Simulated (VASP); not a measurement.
# Settings for HfS₂: band structure

HfS₂, P-3m1 (no. 164), 3 atoms in the cell. RevPBE; PAW potentials Hf_pv, S (PBE set). VASP 6.6.1.

Wanted: band energies at the path's corners within 0.1 eV; smallest gap over path and mesh within 0.05 eV.

What the run is for: bands; Route: KPOINTS_OPT.

Band energies at the path's corners: the two highest filled and two next bands alone, counted from the valence top.

POSCAR:
```
HfS2
1.0
    3.6396641800      0.0000000000      0.0000000000
   -1.8198320900      3.1520416411      0.0000000000
    0.0000000000      0.0000000000      6.0555624700
Hf S
1 2
Direct
    0.0000000000      0.0000000000      0.0000000000
    0.3333333333      0.6666666667      0.2360479500
    0.6666666667      0.3333333333      0.7639520500
```

The series start from Plane-wave cutoff (eV): 300; k-point mesh: 6 × 6 × 3; Electronic threshold (eV): 1e-6; Precision mode (PREC): Accurate; Bands in all (NBANDS): 24; Aspherical gradient terms in the spheres (LASPH): yes; Highest l that the mixer handles (LMAXMIX): 4. Each series keeps the choices made before it, and each single choice may use up half of a tolerance.

## Plane-wave cutoff (eV)

| Plane-wave cutoff (eV) | Band energies at the path's corners, largest deviation (eV) | Smallest gap over path and mesh (eV) | Time (s) |
|---|---|---|---|
| 210 | 0.02 | 1.244 | 20 |
| 260 | 0.00 | 1.250 | 18 |
| 300 | 0.00 | 1.248 | 21 |
| 340 | 0.00 | 1.246 | 22 |
| 420 | 0.00 | 1.246 | 27 |
| 520 (reference) | 0.00 | 1.246 | 43 |

## k-point mesh

| k-point mesh | Band energies at the path's corners, largest deviation (eV) | Smallest gap over path and mesh (eV) | Time (s) |
|---|---|---|---|
| 2 × 2 × 2 | 0.31 | 1.019 | 12 |
| 3 × 3 × 2 | 0.08 | 1.194 | 12 |
| 4 × 4 × 2 | 0.04 | 1.221 | 13 |
| 5 × 5 × 3 | 0.02 | 1.237 | 13 |
| 6 × 6 × 3 | 0.01 | 1.244 | 20 |
| 7 × 7 × 4 | 0.00 | 1.248 | 16 |
| 9 × 9 × 5 (reference) | 0.00 | 1.250 | 22 |

## Electronic threshold (eV)

| Electronic threshold (eV) | Band energies at the path's corners, largest deviation (eV) | Smallest gap over path and mesh (eV) | Time (s) |
|---|---|---|---|
| 0.001 | 0.00 | 1.238 | 6.0 |
| 0.0001 | 0.00 | 1.238 | 6.8 |
| 1e-5 | 0.00 | 1.238 | 8.0 |
| 1e-6 | 0.00 | 1.238 | 7.9 |
| 1e-7 (reference) | 0.00 | 1.238 | 8.8 |

## Precision mode (PREC)

| Precision mode (PREC) | Band energies at the path's corners, largest deviation (eV) | Smallest gap over path and mesh (eV) | Time (s) |
|---|---|---|---|
| SingleN | 0.00 | 1.237 | 4.2 |
| Normal | 0.00 | 1.238 | 4.0 |
| Accurate (reference) | 0.00 | 1.238 | 6.0 |

## Bands in all (NBANDS)

| Bands in all (NBANDS) | Band energies at the path's corners, largest deviation (eV) | Smallest gap over path and mesh (eV) | Time (s) |
|---|---|---|---|
| 13 | 0.06 | 1.236 | 2.6 |
| 14 | 0.01 | 1.241 | 2.5 |
| 15 | 0.01 | 1.242 | 2.8 |
| 17 | 0.01 | 1.239 | 3.1 |
| 24 | 0.00 | 1.237 | 4.2 |
| 34 (reference) | 0.00 | 1.236 | 5.1 |

## Aspherical gradient terms in the spheres (LASPH)

| Aspherical gradient terms in the spheres (LASPH) | Band energies at the path's corners, largest deviation (eV) | Smallest gap over path and mesh (eV) | Time (s) |
|---|---|---|---|
| yes | 0.00 | 1.241 | 2.5 |
| no | 0.00 | 1.240 | 2.0 |

## Highest l that the mixer handles (LMAXMIX)

| Highest l that the mixer handles (LMAXMIX) | Band energies at the path's corners, largest deviation (eV) | Smallest gap over path and mesh (eV) | Time (s) |
|---|---|---|---|
| 4 | 0.00 | 1.241 | 2.5 |
| 2 | 0.00 | 1.241 | 2.6 |
| 6 | 0.00 | 1.241 | 2.6 |

## Question

The rows run from the loosest to the tightest (no order: aspherical gradient terms in the spheres, highest l that the mixer handles). For each series: choose the loosest value from which every tighter one stays within half of the tolerance; where there is no order, keep the first row unless others stay within half of the tolerance and take at least 30 % less time, and then take the fastest.

## Answer

- Plane-wave cutoff (eV): 210
- k-point mesh: 5 × 5 × 3
- Electronic threshold (eV): 0.001
- Precision mode (PREC): SingleN
- Bands in all (NBANDS): 14
- Aspherical gradient terms in the spheres (LASPH): yes
- Highest l that the mixer handles (LMAXMIX): 4

- Bands in all (NBANDS): all of these runs have EDIFF = 0.001, as chosen above, so part of the differences may be unfinished self-consistency or another electronic state.

## All choices together

| Input | Band energies at the path's corners, largest deviation (eV) | Smallest gap over path and mesh (eV) |
|---|---|---|
| the program's defaults (naive) | 0.04 | 1.225 |
| chosen settings | 0.03 | 1.241 |
| reference settings throughout | 0.00 | 1.249 |

The tolerance is met.

## The input

INCAR:
```
ALGO     = Normal         # electronic algorithm
EDIFF    = 0.001          # SCF threshold, eV
EFERMI   = MIDGAP       
ENCUT    = 210            # plane-wave cutoff, eV
GGA      = RE             # functional
GGA_COMPAT= False        
ISMEAR   = 0              # smearing method
LASPH    = True           # aspherical terms in the spheres
LCHARG   = False          # write CHGCAR
LMAXMIX  = 4              # l up to which the mixer works
LREAL    = False          # projectors in reciprocal space
LWAVE    = False          # write WAVECAR
NBANDS   = 14             # bands
NELM     = 120            # most SCF steps
PREC     = SingleN        # precision mode
SIGMA    = 0.03           # smearing width, eV
```

KPOINTS:
```
Automatic mesh
0
Gamma
  5 5 3
  0 0 0
```

KPOINTS_OPT:
```
path GMKGALHA,LM,KH
5
line-mode
reciprocal
 0.0000000000  0.0000000000  0.0000000000  G
 0.5000000000  0.0000000000  0.0000000000  M

 0.5000000000  0.0000000000  0.0000000000  M
 0.3333333333  0.3333333333  0.0000000000  K

 0.3333333333  0.3333333333  0.0000000000  K
 0.0000000000  0.0000000000  0.0000000000  G

 0.0000000000  0.0000000000  0.0000000000  G
 0.0000000000  0.0000000000  0.5000000000  A

 0.0000000000  0.0000000000  0.5000000000  A
 0.5000000000  0.0000000000  0.5000000000  L

 0.5000000000  0.0000000000  0.5000000000  L
 0.3333333333  0.3333333333  0.5000000000  H

 0.3333333333  0.3333333333  0.5000000000  H
 0.0000000000  0.0000000000  0.5000000000  A

 0.5000000000  0.0000000000  0.5000000000  L
 0.5000000000  0.0000000000  0.0000000000  M

 0.3333333333  0.3333333333  0.0000000000  K
 0.3333333333  0.3333333333  0.5000000000  H
```

Commands:
```
cat potpaw_PBE.64/Hf_pv/POTCAR potpaw_PBE.64/S/POTCAR > POTCAR
mpirun -np 1 vasp_std > vasp.out
```

The naive input happens to agree within the tolerance here, in 8.7 s.

Limits: revPBE gaps are mostly well below measured ones; spin-orbit coupling is off, though it shifts bands of the heavy elements by a tenth of an eV or more; 5 points a segment give these numbers, but are too few to draw the bands.

The chosen input took VASP 6.6.1 2.5 s on 1 core (Intel Xeon 6975P-C (Granite Rapids)), a shared host.
